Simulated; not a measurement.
SbAs under changes of volume

One of the cells (25.347 Å³/atom); the others are scaled copies at fixed shape and fractional positions:

```xyz
2
Lattice="2.0128 1.1621 3.6123 -2.0128 1.1621 3.6123 0.0000 -2.3241 3.6123" Properties=species:S:1:pos:R:3 pbc="T T T"
Sb    0.0000    0.0000    5.4185
As    0.0000    0.0000    0.0000
```

Measurements of this composition are mostly on another form, of space group No. 160.

- Program: an electronic-structure code
- Functional: PBE
- Potentials or basis: all-electron LAPW, scalar-relativistic
- Cutoff: 223 eV (chosen from the basis error)
- Basis error allowed: 0.0005 eV/atom
- k mesh: 8 × 8 × 8
- Occupations: fermi-dirac, width 0.05 eV
- Spin: no spin polarisation

| volume (Å³/atom) | energy over the lowest point (meV/atom) | pressure (GPa) |
| --- | --- | --- |
| 23.826 | 9.71 | 3.2 |
| 24.333 | 2.40 | 1.5 |
| 24.840 | 0.00 | 0.1 |
| 25.347 | ? | ? |
| 25.854 | 7.79 | -2.4 |
| 26.361 | 17.04 | -3.4 |
| 26.868 | 29.35 | -4.3 |

What does the run at 25.347 Å³/atom give?

Energy over the lowest point 1.96 meV/atom; pressure -1.2 GPa.

Worked out: A Birch-Murnaghan fit of order 3 (a polynomial in V^(-2/3)) to the other rows has its minimum at 24.86 Å³/atom with B0 = V·E''(V) = 67 GPa and B' = 4.9 at fixed shape and positions, which overstates the stiffness. It gives 1.96 meV/atom at 25.347 Å³/atom, against the run's 1.96, and -dE/dV = -1.3 GPa, against -1.2.

Energies are extrapolated to zero smearing.

Timing: 7 timed runs behind this (PBE single point; inputs of 2 atoms) took 17 to 22 s of wall time each (median 21 s), on one thread of Arm Neoverse V2. Launch command: `dft run input.yaml --threads 1 --pin off --max-ram 2560MiB --backend cpu --events-out ev --progress --plain --runs-dir out`. The hosts were shared with other jobs. The program was a development build.
